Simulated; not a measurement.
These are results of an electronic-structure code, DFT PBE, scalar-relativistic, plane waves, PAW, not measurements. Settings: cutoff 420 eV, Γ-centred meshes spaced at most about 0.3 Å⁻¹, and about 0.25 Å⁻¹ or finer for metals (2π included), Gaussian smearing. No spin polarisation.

All energies are static (0 K, no zero-point motion).

Two relaxed structures of GePt:

A. Space group Fm-3m (No. 225), cubic, a = 5.212 Å. Ge is surrounded by 6 Pt at 2.61 Å; around Pt lie 6 Ge at 2.61 Å.

B. Space group Pnma (No. 62), orthorhombic, a = 5.827 Å, b = 3.745 Å, c = 6.191 Å. Ge is surrounded by 6 Pt at 2.51–2.70 Å and 2 Ge at 3.07 Å; around Pt lie 6 Ge at 2.51–2.70 Å and 4 Pt at 3.00–3.04 Å.

Problem. Which would you expect to be lower, and how large is the difference?

Solution. B is lower, by 266 meV/atom. A has the rock salt type, space group Fm-3m (No. 225), 17.7 Å³/atom and no gap on its mesh; B has the MnP type, space group Pnma (No. 62), 16.9 Å³/atom and no gap. The denser one is the lower, and pressure would at first widen the difference. Origin: A, invented; B, reached from a cell as deposited in COD, among other starts. Checks on B: no imaginary mode on a 1×2×1 q mesh.

These runs have no spin–orbit coupling, which can matter for Pt. Cells relaxed within their symmetry can be saddle points.
